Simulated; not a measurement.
# C: a test of stability by relaxation, part 1 of 2

Aim: for C, disturb the structure and relax it again.

Computed with an electronic-structure code (DFT r2SCAN, scalar-relativistic, plane waves, PAW, unless a step's input says otherwise).

1 further run of the same task is left out (set aside as unsound or not needed).

**What was measured.**

From “Characterization of the Materials Synthesized by High Pressure-High Temperature Treatment of a Polymer Derived t-BC2N Ceramic”, 2011, pmc:5448883, for a powder of C: lattice constant a 3.567 Å.

The runs below are set against these values where they give the same quantity.

## 1. Starting point

The structure is cubic, space group Fd-3m (No. 227). The conventional cell has a = 3.560 Å, b = 3.560 Å, c = 3.560 Å, α = 90.00°, β = 90.00°, γ = 90.00°. C (site symmetry -43m) is surrounded by 4 C at 1.54 Å.

As a file:

```cif
data_structure
_symmetry_space_group_name_H-M 'P 1'
_symmetry_Int_Tables_number 1
_cell_length_a 2.5175
_cell_length_b 2.5175
_cell_length_c 3.5603
_cell_angle_alpha 90.000
_cell_angle_beta 90.000
_cell_angle_gamma 90.000
_cell_volume 22.56
loop_
_atom_site_label
_atom_site_type_symbol
_atom_site_fract_x
_atom_site_fract_y
_atom_site_fract_z
_atom_site_occupancy
C1 C 0.50000 0.50000 0.00000 1
C2 C 0.00000 0.00000 0.50000 1
C3 C 0.00000 0.50000 0.25000 1
C4 C 0.50000 0.00000 0.75000 1
```

It is built from the cell relaxed beforehand with the same method (5.64 Å³/atom).

## 2. Zero of the scan

Input file input.yaml:

```yaml
crystal:
  lattice:
    - [0.0, -1.7801417077, -1.7801417077]
    - [0.0, 1.7801417077, -1.7801417077]
    - [3.5602834153, 0.0, 0.0]
  atoms:
    - { symbol: C, position: [0.5, 0.5, 0.0] }
    - { symbol: C, position: [0.0, 0.0, 0.5] }
    - { symbol: C, position: [0.0, 0.5, 0.25] }
    - { symbol: C, position: [0.5, 0.0, 0.75] }
basis:
  ecutwfc: 500
kpoints:
  mp_grid: { grid: [8, 8, 6] }
hamiltonian:
  xc: r2scan
scf:
  occupations: { method: gaussian, width: 0.05 }
output:
  forces: true
  stress: true
  eigenvalues: true
  write_density: true
  write_potential: true
  elf: true
  volumetric_format: npy
```

Command:

```sh
> dft run input.yaml --threads 1 --pin off --max-ram 2560MiB --backend cpu --events-out ev --progress --plain --runs-dir out
```

The program printed:

```text
Warning: RAYON_NUM_THREADS=1 ignored (pool sized by the plan → 1); use --threads N
Engine: dft, x86_64-unknown-linux-gnu
Pseudopotentials: kind: paw
Pseudopotential: C, paw, valence charge 4, recommended cutoff 500 eV (meta_gga), C.paw
Functional definition: r2SCAN
  parameter k0 = 0.174
  parameter k1 = 0.065
  parameter a1 = 4.9479
  exchange = r2scan_x(k0 = k0, k1 = k1, a1 = a1)
  correlation = r2scan_c
Crystal: 4 atoms, lattice volume = 22.564 Å³
Basis set: ecut = 500 eV, 585 PW (Γ), exchange–correlation on 80×80×108 points (64 copies of the dense FFT grid, shifted against one another)
Bands: 12, of which v1, the nominal top of the filled ones, is band 8 counted from 1 (7 counted from 0)
Symmetry: 32 space group operations
Space group: Fd-3m (ITA 227), of the structure as read, at distance tolerance 2.8e-5 Å
k-points: 60 of 384
Non-local potential: C, projectors of the file, l = 0: 2, l = 1: 2, l = 2: 1
PAW form: soft (Blöchl's): semilocal exchange-correlation on the pseudo side does not see the compensation charge
PAW frozen core: C, regenerated for the run's functional (the file was generated under x = pbe(κ = 0.804, μ = 0.2195149727645171), c = pbe(β = 0.06672455060314922))
PAW one-centre angular grid: C, 302 points (default); XC on 239 of its mesh's 2573 points in the sphere
Initial density: superposition of atomic densities (neutral atoms: chi_scale 0, normalization atom), corrected by the library's trained network
Initial wavefunctions: pseudopotential atomic-orbital guess
Functional: x = r2scan, c = r2scan; τ floored in thin density (d = 2e-4 eV/Å³)
SCF iter   1: F=—  HF=-1006.109884 eV  |F-HF|=—  |Δ(HF+E_count)|=         —  Δρ=8.86e-3  dr2=4.76e-3  dr2_τ=7.74e-1  ethr=1.77e-3  ⟨swp⟩=5.6  Hψ=4240  notcnv=0
preconditioner: auto → none  [insulator: Δε(μ)=4.306 eV  Ē_g=18.209 eV  σ=0.050 eV  W_gap=1.00  n_scr=6 (ndim 8)  ℏωp=31.3 eV  f_vac=0.000  D(μ)=0.00/eV (n_scr^D=0)  ε∞_Penn≈3.9]
SCF iter   2: F=—  HF=-1006.222329 eV  |F-HF|=—  |Δ(HF+E_count)|=   1.12e-1  Δρ=5.58e-3  dr2=1.94e-3  dr2_τ=1.19e-4  ethr=2.97e-5  ⟨swp⟩=2.0  Hψ=1920  notcnv=0
SCF iter   3: F=—  HF=-1006.222380 eV  |F-HF|=—  |Δ(HF+E_count)|=   5.06e-5  Δρ=1.91e-3  dr2=2.49e-4  dr2_τ=3.40e-5  ethr=1.21e-5  ⟨swp⟩=2.0  Hψ=1169  notcnv=0
SCF iter   4: F=—  HF=-1006.222442 eV  |F-HF|=—  |Δ(HF+E_count)|=   6.25e-5  Δρ=4.04e-4  dr2=1.11e-5  dr2_τ=7.17e-7  ethr=1.56e-6  ⟨swp⟩=1.9  Hψ=1084  notcnv=0
SCF iter   5: F=—  HF=-1006.222447 eV  |F-HF|=—  |Δ(HF+E_count)|=   4.25e-6  Δρ=9.89e-5  dr2=6.72e-7  dr2_τ=6.76e-8  ethr=6.92e-8  ⟨swp⟩=1.4  Hψ=875  notcnv=0
SCF iter   6: F=-1006.222447 eV  HF=-1006.222447 eV  |F-HF|=2.57e-9  |Δ(HF+E_count)|=   3.43e-7  Δρ=7.87e-6  dr2=4.24e-9  dr2_τ=5.71e-10  ethr=6.25e-10  ⟨swp⟩=9.6  Hψ=5178  notcnv=0
SCF 1 converged in 6 iterations: F = -1006.222447 eV  dr2 = 4.24e-9
SCF converged after 6 iterations
Free energy (F): -1006.222447 eV
Harris-Foulkes:  -1006.222447 eV  (|F-HF|=2.57e-9)
Internal energy: -1006.222447 eV  (E = F + TS)
E sigma→0 (E₀):  -1006.222447 eV
Fermi energy:    15.570171 eV
--- Per-component energies (eV) ---
  E_band       = 61.559272
  E_kinetic    = 369.043361
  E_local      = -241.509078  (includes V_loc(G=0)·N_el)
  E_nonlocal   = 105.173317
  E_hartree    = 53.213292
  E_xc         = -191.922871
  E_vxc        = -265.217054  (∫ρ·V_xc dr)
  E_paw        = -402.936604  (= ΣΔE_a)
  E_vpaw       = -26.351875  (= ΣTr[D̂ρ^β])
  E_aug_tail   = 0.000017  (compensation charges beyond the density's cutoff)
  E_vtau       = 13.994214  (kinetic-family band-sum trace: ∫τ·v_τ [+ j·A + Jᵃ·Aᵃ] dr)
  E_ewald      = -697.184785
  E_core_change = -0.099095  (= ΣΔE_core)
  E_smearing   = -0.000000  (= −TS)
  E_closure    = -0.000000  (closes the sum)
  Σ components = -1006.222447   (vs F -1006.222447, Δ=0.00e0)
--- Forces (eV/Å), atoms counted from 1 ---
  atom   1  C     -0.00000000     0.00000000     0.00000000
  atom   2  C      0.00000000     0.00000000     0.00000000
  atom   3  C     -0.00000000     0.00000000    -0.00000000
  atom   4  C      0.00000000     0.00000000    -0.00000000
  max |Σ_I F_I| component: 6.94e-17 eV/Å
--- Stress (GPa, compression-positive) ---
       -0.014384       0.000000       0.000000
        0.000000       0.017084       0.000000
        0.000000       0.000000       0.017084
  P = ⅓ Tr σ = 0.0066 GPa (0.066 kbar)
--- Band table (eV; the first three rows and the last of 60) ---
  k-point 0: bands = ["-9.3610", "-0.2228", "-0.2228", "6.7064", "6.7064", "13.3870", "13.3870", "13.3871", "18.4209", "18.4209", "19.2824", "19.2824"]
  k-point 1: bands = ["-9.0924", "-2.8742", "2.6856", "6.9703", "6.9703", "12.4155", "12.4155", "12.7160", "17.8452", "19.0751", "19.6206", "20.4953"]
  k-point 2: bands = ["-8.2903", "-5.1472", "5.6709", "7.7507", "7.7507", "10.6509", "10.6509", "10.9534", "17.7724", "18.5843", "21.5478", "22.9646"]
  k-point 59: bands = ["0.5601", "0.5601", "0.5601", "0.5601", "4.6416", "4.6416", "4.6416", "4.6416", "24.6832", "24.6832", "24.6832", "24.6832"]
```

It took 6.9 s on 1 thread of Intel Xeon at 2.50GHz (Skylake/Cascade Lake), shared host; peak memory 0.35 GiB.

Axes a, b and c in the maps are those of this run's conventional cell (a, b, c = 3.560, 3.560, 3.560 Å).

Density in a lattice plane of the grid's cell (edges 3.56 and 3.56 Å, at 0.000 of the third edge), which holds C.

Values in e/Å³, 12 rows by 12 columns:
```
0.12 0.16 0.27 0.57 1.09 1.57 1.70 1.57 1.09 0.57 0.27 0.16
0.24 0.27 0.37 0.56 0.83 1.09 1.19 1.09 0.83 0.56 0.37 0.27
0.57 0.57 0.56 0.55 0.56 0.57 0.57 0.57 0.56 0.55 0.56 0.57
1.19 1.09 0.83 0.56 0.36 0.27 0.24 0.27 0.36 0.56 0.83 1.09
1.69 1.57 1.08 0.57 0.27 0.16 0.12 0.16 0.27 0.57 1.08 1.57
1.71 1.70 1.19 0.57 0.24 0.12 0.09 0.12 0.24 0.57 1.19 1.70
1.69 1.57 1.08 0.57 0.27 0.16 0.12 0.16 0.27 0.57 1.08 1.57
1.19 1.09 0.83 0.56 0.36 0.27 0.24 0.27 0.36 0.56 0.83 1.09
0.57 0.57 0.56 0.55 0.56 0.57 0.57 0.57 0.56 0.55 0.56 0.57
0.24 0.27 0.37 0.56 0.83 1.09 1.19 1.09 0.83 0.56 0.37 0.27
0.12 0.16 0.27 0.57 1.09 1.57 1.70 1.57 1.09 0.57 0.27 0.16
0.09 0.12 0.24 0.57 1.19 1.69 1.70 1.69 1.19 0.57 0.24 0.12
```
Columns run along the first of these edges and rows up along the second, over one cell in 12 and 12 even steps from the bottom left corner. Atoms in the plane (fractional): C at (0.00, 0.50), C at (0.50, 0.00).

ELF in the same plane.

Ten even steps from ' ' (0.01) to '@' (0.75):
```
      ..::==**%%@@##++::  ::++##@@%%**==::..    
      ..::==##%%@@@@##**==**##@@@@%%##==::..    
....::::--++##%%@@@@@@%%##%%@@@@@@%%##++--::::..
----====++++**##%%@@%%%%%%%%%%@@%%##**++++====--
******####******####**********####******####****
%%%%%%@@%%##**++++====------====++++**##%%@@%%%%
##%%@@@@@@%%##++--::::......::::--++##%%@@@@@@%%
==**##@@@@%%##==::..          ..::==##%%@@@@##**
..::==##@@%%**==::..          ..::==**%%@@##==::
    --**%%%%**==..              ..==**%%%%**--  
..::==##@@%%**==::..          ..::==**%%@@##==::
==**##@@@@%%##==::..          ..::==##%%@@@@##**
##%%@@@@@@%%##++--::::......::::--++##%%@@@@@@%%
%%%%%%@@%%##**++++====------====++++**##%%@@%%%%
******####******####**********####******####****
----====++++**##%%@@%%%%%%%%%%@@%%##**++++====--
....::::--++##%%@@@@@@%%##%%@@@@@@%%##++--::::..
      ..::==##%%@@@@##**==**##@@@@%%##==::..    
      ..::==**%%@@##++::  ::++##@@%%**==::..    
        ..==**%%%%**--      --**%%%%**==..      
```
Columns run along the first of these edges and rows up along the second, over one cell in 24 and 20 even steps from the bottom left corner. Atoms in the plane (fractional): C at (0.00, 0.50), C at (0.50, 0.00).

Both are smooth fields of the valence electrons: close to the nuclei they are not physical.

Maxima of ELF outside the ion cores: 0.94 on the C–C line, 0.7 Å from C.

The cell is repeated 2 times, 4 atoms in all. The reference gives a free energy of -1006.2224 eV, pressure 0.01 GPa, largest force 0.000 eV/Å and gap on the mesh 4.37 eV.

## 3. Breaking the symmetry

A zone-boundary wave of random shape, sigma 0.1 Å. Displacements in the unstrained cell, with the mean shift removed:

```tsv
atom	ux (Å)	uy (Å)	uz (Å)
C1	-0.042	0.134	0.112
C2	0.042	-0.134	-0.112
C3	-0.062	-0.054	0.276
C4	0.062	0.054	-0.276
```

## 4. The disturbed cell, one point

Input file input.yaml:

```yaml
crystal:
  lattice:
    - [0.0, -1.7801417077, -1.7801417077]
    - [0.0, 1.7801417077, -1.7801417077]
    - [3.5602834153, 0.0, 0.0]
  atoms:
    - { symbol: C, position: [0.4311634925, 0.5061913131, -0.0119102113] }
    - { symbol: C, position: [0.0688365075, -0.0061913131, 0.5119102113] }
    - { symbol: C, position: [-0.0625020794, 0.4073781689, 0.2325646063] }
    - { symbol: C, position: [0.5625020794, 0.0926218311, 0.7674353937] }
basis:
  ecutwfc: 500
kpoints:
  mp_grid: { grid: [8, 8, 6] }
hamiltonian:
  xc: r2scan
scf:
  occupations: { method: gaussian, width: 0.05 }
output:
  forces: true
  stress: true
  eigenvalues: true
```

Command:

```sh
> dft run input.yaml --threads 1 --pin off --max-ram 2560MiB --backend cpu --events-out ev --progress --plain --runs-dir out
```

The program printed (excerpt; [...] marks lines left out):

```text
Warning: RAYON_NUM_THREADS=1 ignored (pool sized by the plan → 1); use --threads N
[...]
[... 3 set-up lines as earlier in the session ...]
[...]
Crystal: 4 atoms, lattice volume = 22.564 Å³
Basis set: ecut = 500 eV, 585 PW (Γ), exchange–correlation on 80×80×108 points (64 copies of the dense FFT grid, shifted against one another)
Bands: 12, of which v1, the nominal top of the filled ones, is band 8 counted from 1 (7 counted from 0)
Symmetry: 1 space group operations
Space group: P1 (ITA 1), of the structure as read, at distance tolerance 2.8e-5 Å
k-points: 196 of 384 (time reversal used)
[...]
SCF iter   1: F=—  HF=-1002.361528 eV  |F-HF|=—  |Δ(HF+E_count)|=         —  Δρ=1.09e-2  dr2=1.01e-2  dr2_τ=7.53e-1  ethr=1.77e-3  ⟨swp⟩=6.4  Hψ=14228  notcnv=0
[...]
SCF iter   7: F=-1002.469928 eV  HF=-1002.469928 eV  |F-HF|=2.95e-9  |Δ(HF+E_count)|=   6.19e-8  Δρ=1.06e-5  dr2=1.43e-8  dr2_τ=1.80e-9  ethr=6.25e-10  ⟨swp⟩=5.8  Hψ=11214  notcnv=0
[...]
SCF converged after 7 iterations
Free energy (F): -1002.469928 eV
[...]
E sigma→0 (E₀):  -1002.469928 eV
Fermi energy:    14.942006 eV
[...]
--- Forces (eV/Å), atoms counted from 1 ---
  atom   1  C      4.94534882    -0.18918665    -4.91395744
  atom   2  C     -0.97196850     3.39737558     3.13644327
  atom   3  C      2.03466404     1.56717539    -7.20681070
  atom   4  C     -6.00802491    -4.77539638     8.98431380
[...]
--- Stress (GPa, compression-positive) ---
       33.072063      17.040572      -9.986347
       17.040600      21.174961     -19.120078
       -9.986361     -19.120060       6.181822
  P = ⅓ Tr σ = 20.1429 GPa (201.429 kbar)
--- Band table (eV; the first three rows and the last of 196) ---
  k-point 0: bands = ["-9.5800", "-0.6302", "-0.1282", "6.8735", "7.2870", "11.8182", "13.2110", "13.9878", "16.0396", "18.9192", "19.2455", "20.3508"]
[...]
```

It took 24 s on 1 thread of Intel Xeon at 2.50GHz (Skylake/Cascade Lake), shared host; peak memory 0.42 GiB.

(Continued in part 2 of 2.)
